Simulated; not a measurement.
The system is MgGeP2.

```xyz
8
Lattice="-2.8796 2.8796 5.3120 2.8796 -2.8796 5.3120 2.8796 2.8796 -5.3120" Properties=species:S:1:pos:R:3 pbc="T T T"
Ge    0.0000    2.8796    2.6560
Ge    0.0000    0.0000    0.0000
P    -1.4398    1.6151    3.9840
P     4.3195    1.2645   -1.3280
P     1.2645    1.4398    1.3280
P     1.6151    1.4398    6.6400
Mg    2.8796    0.0000    2.6560
Mg    0.0000    0.0000    5.3120
```

The cell comes from a database or a generator and needn't be the stable form of this composition.

Base run:

| Quantity | Value |
| --- | --- |
| Program | unnamed code |
| Functional | BLYP |
| Potentials or basis | built-in PAW |
| Cutoff | 420 eV (not typed: the program's choice for these potentials) |
| k mesh | 5 × 5 × 5 |
| Occupations | fermi-dirac, width 0.05 eV |
| Spin | no spin polarisation |

Its results: band gap on the k mesh 1.63 eV, indirect (least direct gap 1.67 eV); pressure 4.5 GPa; largest force 0.399 eV/Å.

Q: After a change of settings the same cell gave: band gap on the k mesh 1.58 eV, direct; pressure 3.5 GPa; largest force 0.176 eV/Å. Which change was it?
A. functional from BLYP to RPBE
B. functional from BLYP to PBEsol
C. functional from BLYP to PBE
D. functional from BLYP to LDA

A: A.

Caveats: the PAW data sets come from PBE, with cores solved anew for the run's functional, which leaves a small shift of forces and pressure.

Cost: 6 timed runs behind this (inputs of 8 atoms) needed 6.5 to 12 s of wall time each (median 6.8 s), on 4 threads of Intel Xeon Platinum 8559C (Emerald Rapids). Of these: RPBE band structure, 6.5 s; PBE band structure, 6.6 s; PBEsol band structure, 6.8 s; BLYP band structure, 6.8 s; LDA band structure, 12 s. This isn't a like-for-like benchmark. The hosts were shared with other jobs. The program was a development build.
